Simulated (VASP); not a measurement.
NdN:

```
CELL_PARAMETERS angstrom
0.00000 2.56600 2.56600
2.56600 0.00000 2.56600
2.56600 2.56600 0.00000
ATOMIC_POSITIONS crystal
Nd 0.50000 0.50000 0.50000
N 0.00000 0.00000 0.00000
```

| Property | Result |
| --- | --- |
| Program | VASP 6.6.1 |
| Task | relaxation of cell and atoms |
| Functional | r2SCAN |
| Dispersion | rVV10 |
| Potentials or basis | VASP PAW PBE potentials, release 64 (Nd, N) |
| Cutoff | 600 eV |
| k mesh | 7 × 7 × 7 |
| Occupations | fermi-dirac, width 0.05 eV |
| Spin | collinear spin, ferromagnetic start |
| Starting moments | [3.0, 0.0] μB |

At the start: pressure -2.8 GPa; volume 16.90 Å³/atom.

Problem. How do energy, volume and symmetry change on relaxing?

Solution. Over 3 steps the energy falls by 3.1 meV/atom and the volume is 16.54 Å³/atom (-2.1 %); space group Fm-3m (No. 225, to 0.05 Å); moment 3.00 μB per cell.

Step by step:
```csv
step,energy change (eV),largest force (eV/Å),pressure (GPa),volume (Å³)
1,0.0000,0.0000,-2.77,33.79
2,0.0007,0.0000,3.24,32.38
3,-0.0063,0.0000,0.01,33.09
```

Final structure:
```
CELL_PARAMETERS angstrom
0.00000 2.54812 2.54812
2.54812 0.00000 2.54812
2.54812 2.54812 0.00000
ATOMIC_POSITIONS crystal
Nd 0.50000 0.50000 0.50000
N 0.00000 0.00000 0.00000
```

Caveat: the magnetic or orbital state may not be the lowest; the PAW data sets were made with another functional, which shifts forces and pressure a little; without U or exact exchange the f levels are misplaced, which can close gaps and shift moments and volumes; pairwise dispersion overbinds metals, which lowers pressure and volume.

Run time: the VASP run behind this (2 atoms in its input) needed 16 min of wall time on one MPI rank of Intel Xeon Platinum 8259CL (Skylake/Cascade Lake). The command was `mpirun -np 1 vasp_std > vasp.out`. The host was shared with other jobs.
